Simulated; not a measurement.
## TaRu under pressure

Level of theory: DFT PBE, scalar-relativistic, plane waves, PAW. Settings: 420 eV plane-wave cutoff, Γ-centred 14×14×12 mesh, Fermi-Dirac smearing of 0.15 eV. No spin polarisation. Phonons by linear response, acoustic sum rule imposed.

Relaxed structure:
```cif
data_structure
_symmetry_space_group_name_H-M 'P4/mmm'
_symmetry_Int_Tables_number 123
_cell_length_a 3.0610
_cell_length_b 3.0610
_cell_length_c 3.4172
_cell_angle_alpha 90.000
_cell_angle_beta 90.000
_cell_angle_gamma 90.000
_cell_volume 32.02
loop_
_atom_site_label
_atom_site_type_symbol
_atom_site_symmetry_multiplicity
_atom_site_Wyckoff_symbol
_atom_site_fract_x
_atom_site_fract_y
_atom_site_fract_z
_atom_site_occupancy
Ta1 Ta 1 d 0.50000 0.50000 0.50000 1
Ru1 Ru 1 a 0.00000 0.00000 0.00000 1
```

In a metal, frequencies and elastic constants depend on the k mesh and the smearing, soft modes and shear constants most. Spin–orbit coupling is left out, which matters for heavy elements.

Task: The cell is relaxed again at 2 and 6 GPa. How do volume, gap and optical modes at Γ (cm⁻¹, counted from the lowest optical one; a degenerate one stands once) change?

Result:
```csv
,0 GPa,2 GPa,6 GPa
V/V0,1.000,0.992,0.977
gap (eV),0.00,0.00,0.00
mode 1,143,147,155
mode 2,145,149,155
```

Cost: 3 timed runs behind this (PBE phonon) needed 89 s to 1.8 min of wall time each, on one thread of Arm Neoverse V2. Launch command: `dft run input.yaml --threads 1 --pin off --max-ram 3072MiB --backend cpu --events-out ev --progress --plain --runs-dir out`. The hosts were shared with other jobs. The program was a development build.
